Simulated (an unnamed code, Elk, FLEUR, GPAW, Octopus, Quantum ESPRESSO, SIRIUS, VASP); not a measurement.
## ZnSe: 8 runs at one level of theory

```
Se Zn
1.0
     0.00000    2.83380    2.83380
     2.83380    0.00000    2.83380
     2.83380    2.83380    0.00000
Se Zn
1 1
Direct
  0.75000 0.75000 0.75000
  0.00000 0.00000 0.00000
```

Alike in all runs: task single point; functional PBEsol; k mesh 8 × 8 × 8; occupations fermi-dirac, width 0.05 eV; no spin polarisation; no spin-orbit coupling. Pressure is positive in compression and, in plane waves, holds the error of the finite cutoff.

```tsv
program and potentials	plane-wave cutoff (eV)	notes	band gap (eV)	pressure (GPa)
FLEUR, all-electron, FLAPW	-	-	1.17	-
GPAW, PAW data sets generated for this functional	600	9 valence electrons an atom on average	1.18	-1.15
VASP, PBE PAW files Se, Zn, 520 eV	520	potentials made for PBE; 9 valence electrons an atom on average	1.17	-0.87
Quantum ESPRESSO, GBRV 1.5 PBEsol	762	13 valence electrons an atom on average	1.16	-1.04
SIRIUS, PseudoDojo 0.4.1 PBEsol standard (scalar relativistic)	1177	18 valence electrons an atom on average	1.17	-1.18
unnamed code, all-electron LAPW, scalar-relativistic	-	-	1.17	-1.11
Octopus, pseudodojo_pbesol (PseudoDojo 0.4, PBEsol)	-	18 valence electrons an atom on average	1.17	-
Elk, all-electron APW+lo, large basis	-	-	1.17	-
```

The band gap spans 1.16 (Quantum ESPRESSO, GBRV 1.5 PBEsol) to 1.18 eV (GPAW, PAW data sets generated for this functional), with all-electron results at 1.17. The pressure spans -1.18 (SIRIUS, PseudoDojo 0.4.1 PBEsol standard (scalar relativistic)) to -0.87 GPa (VASP, PBE PAW files Se, Zn, 520 eV), with all-electron results at -1.11. Spin-orbit coupling, left out here, moves the band edges of heavy atoms.

Differences between rows come from potentials, basis sets and numerical settings, since the functional is the same but for its coding. Runs on potential files found faulty are left out.

Time and hardware:

|  | FLEUR | GPAW | VASP | Quantum ESPRESSO | SIRIUS | unnamed code | Octopus | Elk |
| --- | --- | --- | --- | --- | --- | --- | --- | --- |
| wall time | - | - | - | - | - | 27 s | - | - |
| run on | 1 thread | 1 thread | 1 core | 2 cores (one MPI rank each) | 1 thread | 1 thread | 1 thread | 4 threads |
| processor | Intel Xeon Platinum 8375C (Ice Lake) | Arm Neoverse V2 | AMD EPYC 7R43 (Zen 3) | Intel Xeon 6975P-C (Granite Rapids) | Arm Neoverse V2 | Arm Neoverse N1 | Arm Neoverse V2 | Arm Neoverse V2 |
| launch command | `inpgen -f crystal.txt -profile fastHighL; fleur_MPI -warn_only` | `gpaw-setup -f PBEsol Se Zn; OMP_NUM_THREADS=1 python run.py` | `mpirun -np 1 vasp_std > vasp.out` | several commands | several commands | `dft run input.yaml --threads 1 --pin off --max-ram 3072MiB --backend cpu --events-out ev --progress --plain --runs-dir out` | `OMP_NUM_THREADS=1 octopus > out.log` | `OMP_NUM_THREADS=4 elk` |

Each run was timed once on a shared host, so it is rough. A run may also have computed things that aren't shown. The unnamed code was a development build. Quantum ESPRESSO was version 7.5.
